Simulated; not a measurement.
# Debugging a calculation of Sn

Intended: Sn, PBEsol, plane waves and PAW. The input:

```yaml
crystal:
  lattice:
    - [-1.59075, 1.59075, 2.91565]
    - [1.59075, -1.59075, 2.91565]
    - [1.59075, 1.59075, -2.91565]
  atoms:
    - { symbol: Sn, position: [0.0, 0.0, 0.0] }
basis:
  ecutwfc: 420
kpoints:
  mp_grid: { grid: [18, 18, 18] }
hamiltonian:
  xc: pbesol
scf:
  occupations: { method: fixed }
output:
  forces: true
  stress: true
  eigenvalues: true
```

Command:

```bash
dft run input.yaml --threads 1 --pin off --max-ram 2560MiB --backend cpu --events-out ev --progress --plain --runs-dir out
```

Output, shortened (HF is the Harris–Foulkes energy, dr2 the density residual in eV):

```text
Pseudopotential: Sn, paw, valence charge 14, recommended cutoff 420 eV (normal)
Crystal: 1 atom, lattice volume = 29.512 Å³
Basis set: ecut = 420 eV, 581 PW (Γ), exchange–correlation on 50×50×50 points (8 copies of the dense FFT grid, shifted against one another)
Bands: 11, of which v1, the nominal top of the filled ones, is band 7 counted from 1 (6 counted from 0)
Symmetry: 16 space group operations
Space group: I4/mmm (ITA 139), of the structure as read, at distance tolerance 3.1e-5 Å
k-points: 480 of 5832
PAW frozen core: Sn, regenerated for the run's functional, and the local potential with it (the file was generated under x = pbe(κ = 0.804, μ = 0.2195), c = pbe(β = 0.0667))
Initial density: superposition of atomic densities, corrected by the library's trained network
SCF iter   1: HF=-5948.608064 eV  Δρ=6.36e-3  dr2=1.04e-2
SCF iter   2: HF=-5948.605795 eV  Δρ=3.18e-3  dr2=1.93e-3
SCF iter   3: HF=-5948.605630 eV  Δρ=4.13e-4  dr2=5.90e-5
SCF iter   4: HF=-5948.605599 eV  Δρ=9.98e-5  dr2=2.18e-6
SCF iter   5: F=-5948.605600 eV  HF=-5948.605600 eV  Δρ=1.31e-5  dr2=6.18e-8
SCF iter   6: F=-5948.605600 eV  HF=-5948.605600 eV  Δρ=2.61e-6  dr2=1.90e-9
SCF 1 converged in 6 iterations: F = -5948.605600 eV  dr2 = 1.90e-9
SCF converged after 6 iterations
Free energy (F): -5948.605600 eV
E sigma→0 (E₀):  -5948.605600 eV
Fermi energy:    15.332738 eV
--- Forces (eV/Å), atoms counted from 1 ---
  atom   1  Sn     0.00000000     0.00000000     0.00000000
--- Stress (GPa, compression-positive) ---
        2.745797       0.000000       0.000000
        0.000000       2.745797       0.000000
        0.000000       0.000000       9.322646
  P = ⅓ Tr σ = 4.9381 GPa (49.381 kbar)
```

Task: What is the cause?
A. A cutoff far under the potentials' need
B. Fixed occupations on a metal
C. Lattice vectors converted from bohr twice
D. Cartesian positions typed as fractional ones
E. Starting moments without spin polarisation

Result: B. Bands cross the Fermi level, so no fixed count of filled bands holds at every k-point. The cure is a smearing.

Mended input, as a difference:

```diff
 scf:
-  occupations: { method: fixed }
+  occupations: { method: gaussian, width: 0.1 }
```

Result of the mended run: no gap, a pressure of -4.11 GPa. The faulty run's energy lay 1.07 eV per atom higher. The faulty run also carried warnings: band overlap at count; metallic iterate.

Time of the mended run: 23 s on 1 thread of Intel(R) Xeon(R) Processor @ 2.50GHz (Skylake/Cascade Lake) (shared host), peak memory 0.45 GiB.

This form isn't the element's structure at ambient conditions.